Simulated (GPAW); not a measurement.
# CdO (Monteponite) (Fm-3m) in GPAW: settings compared, part 2 of 2

GPAW 26.7.0. The steps go on from the part before.

**3. Band structure, PBE, spin-orbit coupling, no magnetisation**

Input file run.py:

```python
import numpy as np
from ase.dft.bandgap import bandgap
from ase.io import read, write
from ase.units import Bohr, GPa
from gpaw import GPAW, PW
from gpaw.elf import elf_from_dft_calculation
from gpaw.spinorbit import soc_eigenstates

atoms = read('POSCAR')

calc = GPAW(mode=PW(800),
            xc='PBE',
            kpts={'size': (7, 7, 7), 'gamma': True},
            occupations={'name': 'fermi-dirac', 'width': 0.05},
            nbands=18,
            convergence={'density': 1e-05, 'energy': 1e-05},
            maxiter=150,
            txt='gpaw.txt')
atoms.calc = calc
energy = atoms.get_potential_energy()
forces = atoms.get_forces()
stress = atoms.get_stress()
calc.write('gs.gpw')
write('result.traj', atoms)
print(f'Energy: {energy:.6f} eV')
print('Forces (eV/A):')
print(forces.round(4))
print('Stress (GPa):', (stress / GPa).round(3))
print('Fermi level:', round(calc.get_fermi_level(), 4), 'eV')
print(f'Gap: {bandgap(calc)[0]:.4f} eV, direct: {bandgap(calc, direct=True)[0]:.4f} eV')

# fields on the real-space grid
write('density.cube', atoms, data=calc.get_pseudo_density() * Bohr**3)
write('potential.cube', atoms, data=calc.get_electrostatic_potential())
write('elf.cube', atoms, data=elf_from_dft_calculation(calc).data)

path = atoms.cell.bandpath('GXWKGLUWLK,UX', npoints=80, eps=1e-4)
bs_calc = calc.fixed_density(kpts=path, symmetry='off', nbands=27,
                             convergence={'bands': 'CBM+6.0', 'eigenstates': 1e-6}, txt='bands.txt')
bs = bs_calc.band_structure()
bs.write('bs.json')
print(f'Gap on the path: {bandgap(bs_calc)[0]:.4f} eV')

soc = soc_eigenstates(bs_calc, theta=90, phi=0)
np.savetxt('soc_bands.dat', soc.eigenvalues(), fmt='%.4f')
mesh = soc_eigenstates('gs.gpw', theta=90, phi=0)
np.savetxt('soc_mesh.dat', mesh.eigenvalues(), fmt='%.4f')
print('Fermi level with spin-orbit coupling:', round(mesh.fermi_level, 4), 'eV')
```

Input file POSCAR:

```
CdO
1.0
    0.0000000000      2.3495000000      2.3495000000
    2.3495000000      0.0000000000      2.3495000000
    2.3495000000      2.3495000000      0.0000000000
Cd O
1 1
Direct
    0.0000000000      0.0000000000      0.0000000000
    0.5000000000      0.5000000000      0.5000000000
```

Potentials or basis: GPAW PAW data sets (gpaw-data 1.2.1), pw.

Run with:

```console
$ OMP_NUM_THREADS=1 python run.py
```

Results (log left out):

- Free energy: -8.1496 eV
- Pressure: 5.6 GPa
- Band gap along the path: none (metal or under the smearing width)

Levels at the corners of the path, in eV from the Fermi level:
| point | band 16 | band 17 | band 18 | band 19 | band 20 |
| --- | --- | --- | --- | --- | --- |
| Γ | -1.49 | -1.49 | -1.49 | -0.54 | -0.54 |
| X | -2.52 | -2.44 | -2.44 | 3.77 | 3.77 |
| W | -3.12 | -1.98 | -1.98 | 5.88 | 5.88 |
| K | -3.00 | -1.39 | -1.39 | 5.31 | 5.31 |
| Γ | -1.49 | -1.49 | -1.49 | -0.54 | -0.54 |
| L | -0.13 | -0.09 | -0.09 | 4.27 | 4.27 |
| U | -3.00 | -1.39 | -1.39 | 5.31 | 5.31 |
| W | -3.12 | -1.98 | -1.98 | 5.88 | 5.88 |
| L | -0.13 | -0.09 | -0.09 | 4.27 | 4.27 |
| K | -3.00 | -1.39 | -1.39 | 5.31 | 5.31 |
| U | -3.00 | -1.39 | -1.39 | 5.31 | 5.31 |
| X | -2.52 | -2.44 | -2.44 | 3.77 | 3.77 |

Caveat: spin-orbit coupling was added after a scalar SCF, so levels and gaps hold it while energy, forces, pressure and moments don't; this program's spin-orbit splittings come out too wide for heavy elements; this crystal is a semiconductor, whose small gap the functional closes, so the metal is an error of the method.

**4. Band structure, LDA**

Edit run.py of step 3 so:

```diff
@@ -1,2 +1 @@
-import numpy as np
 from ase.dft.bandgap import bandgap
@@ -6,9 +5,8 @@
 from gpaw.elf import elf_from_dft_calculation
-from gpaw.spinorbit import soc_eigenstates
 
-atoms = read('POSCAR')
+atoms = read('CdO.xyz')
 
 calc = GPAW(mode=PW(800),
-            xc='PBE',
-            kpts={'size': (7, 7, 7), 'gamma': True},
+            xc='LDA',
+            kpts={'size': (10, 10, 10), 'gamma': True},
             occupations={'name': 'fermi-dirac', 'width': 0.05},
@@ -36,3 +34,3 @@
 
-path = atoms.cell.bandpath('GXWKGLUWLK,UX', npoints=80, eps=1e-4)
+path = atoms.cell.bandpath('GXWKGLUWLK,UX', npoints=100, eps=1e-4)
 bs_calc = calc.fixed_density(kpts=path, symmetry='off', nbands=27,
@@ -42,7 +40 @@
 print(f'Gap on the path: {bandgap(bs_calc)[0]:.4f} eV')
-
-soc = soc_eigenstates(bs_calc, theta=90, phi=0)
-np.savetxt('soc_bands.dat', soc.eigenvalues(), fmt='%.4f')
-mesh = soc_eigenstates('gs.gpw', theta=90, phi=0)
-np.savetxt('soc_mesh.dat', mesh.eigenvalues(), fmt='%.4f')
-print('Fermi level with spin-orbit coupling:', round(mesh.fermi_level, 4), 'eV')
```

Input file CdO.xyz:

```xyz
2
Lattice="0.0000000000 2.3495000000 2.3495000000 2.3495000000 0.0000000000 2.3495000000 2.3495000000 2.3495000000 0.0000000000" Properties=species:S:1:pos:R:3 pbc="T T T"
Cd     0.0000000000      0.0000000000      0.0000000000
O      2.3495000000      2.3495000000      2.3495000000
```

Potentials or basis: the program's PAW data sets (release 1.2.1) made for this functional, pw.

Run with:

```console
$ OMP_NUM_THREADS=1 python run.py
```

Results (log left out):

- Free energy: -9.7895 eV
- Pressure: -6.5 GPa
- Band gap along the path: none (metal or under the smearing width)

Levels at the corners of the path, in eV from the Fermi level:
```tsv
point	band 6	band 7	band 8	band 9	band 10
Γ	-6.48	-1.61	-1.61	-1.61	-0.70
X	-5.73	-4.63	-2.59	-2.59	3.45
W	-5.84	-3.24	-3.24	-2.10	5.60
K	-6.05	-3.64	-3.12	-1.47	5.01
Γ	-6.48	-1.61	-1.61	-1.61	-0.70
L	-6.20	-4.00	-0.16	-0.16	4.07
U	-6.05	-3.64	-3.12	-1.47	5.01
W	-5.84	-3.24	-3.24	-2.10	5.60
L	-6.20	-4.00	-0.16	-0.16	4.07
K	-6.05	-3.64	-3.12	-1.47	5.01
U	-6.05	-3.64	-3.12	-1.47	5.01
X	-5.73	-4.63	-2.59	-2.59	3.45
```

Caveat: this crystal is a semiconductor, whose small gap the functional closes, so the metal is an error of the method.

**5. Band structure, PBEsol**

Edit run.py of step 4 so:

```diff
@@ -2,10 +2,11 @@
 from ase.io import read, write
-from ase.units import Bohr, GPa
-from gpaw import GPAW, PW
-from gpaw.elf import elf_from_dft_calculation
+from ase.units import GPa
+from gpaw import GPAW, PW, setup_paths
 
-atoms = read('CdO.xyz')
+setup_paths.insert(0, '.')
+
+atoms = read('POSCAR')
 
 calc = GPAW(mode=PW(800),
-            xc='LDA',
+            xc='PBEsol',
             kpts={'size': (10, 10, 10), 'gamma': True},
@@ -29,8 +30,3 @@
 
-# fields on the real-space grid
-write('density.cube', atoms, data=calc.get_pseudo_density() * Bohr**3)
-write('potential.cube', atoms, data=calc.get_electrostatic_potential())
-write('elf.cube', atoms, data=elf_from_dft_calculation(calc).data)
-
-path = atoms.cell.bandpath('GXWKGLUWLK,UX', npoints=100, eps=1e-4)
+path = atoms.cell.bandpath('GXWKGLUWLK,UX', npoints=80, eps=1e-4)
 bs_calc = calc.fixed_density(kpts=path, symmetry='off', nbands=27,
```

POSCAR is that of step 3.

Potentials or basis: PAW data sets generated in the run's folder for this functional, pw.

Run with:

```console
$ gpaw-setup -f PBEsol Cd O
$ OMP_NUM_THREADS=1 python run.py
```

Results (log left out):

```yaml
Free_energy: -8.9536 eV
Pressure: -1.3 GPa
Band_gap_along_the_path: none (metal or under the smearing width)
```

Levels at the corners of the path, in eV from the Fermi level:
```tsv
point	band 5	band 6	band 7	band 8	band 9	band 10
Γ	-6.48	-6.48	-1.59	-1.59	-1.59	-0.70
X	-6.05	-5.75	-4.62	-2.57	-2.57	3.61
W	-6.05	-5.86	-3.23	-3.23	-2.07	5.75
K	-6.15	-6.06	-3.63	-3.10	-1.47	5.16
Γ	-6.48	-6.48	-1.59	-1.59	-1.59	-0.70
L	-6.20	-6.20	-3.98	-0.16	-0.16	4.07
U	-6.15	-6.06	-3.63	-3.10	-1.47	5.16
W	-6.05	-5.86	-3.23	-3.23	-2.07	5.75
L	-6.20	-6.20	-3.98	-0.16	-0.16	4.07
K	-6.15	-6.06	-3.63	-3.10	-1.47	5.16
U	-6.15	-6.06	-3.63	-3.10	-1.47	5.16
X	-6.05	-5.75	-4.62	-2.57	-2.57	3.61
```

Caveat: this crystal is a semiconductor, whose small gap the functional closes, so the metal is an error of the method.

**6. Overview**

```csv
level,potentials or basis,spin,k mesh,band points,spin axis theta (degrees),spin axis phi (degrees),soc after scf,pressure (GPa)
PBE,"GPAW PAW data sets (gpaw-data 1.2.1), pw",off,10 × 10 × 10,60,-,-,-,5.5
PBE,"GPAW PAW data sets (gpaw-data 1.2.1), pw","SOC, no magnetisation",7 × 7 × 7,80,90,0,second variation,5.6
LDA,"the program's PAW data sets (release 1.2.1) made for this functional, pw",off,10 × 10 × 10,100,-,-,-,-6.5
PBEsol,"PAW data sets generated in the run's folder for this functional, pw",off,10 × 10 × 10,80,-,-,-,-1.3
```

Alike in all rows: task band structure; cell as given; cutoff (eV) 800; smearing fermi-dirac 0.05 eV.

Caveats: this crystal is a semiconductor, whose small gap the functional closes, so the metal is an error of the method; spin-orbit coupling was added after a scalar SCF, so levels and gaps hold it while energy, forces, pressure and moments don't (some runs); this program's spin-orbit splittings come out too wide for heavy elements (some runs).

Total energies depend on the potentials used, so only differences within one code and one set of settings carry meaning.
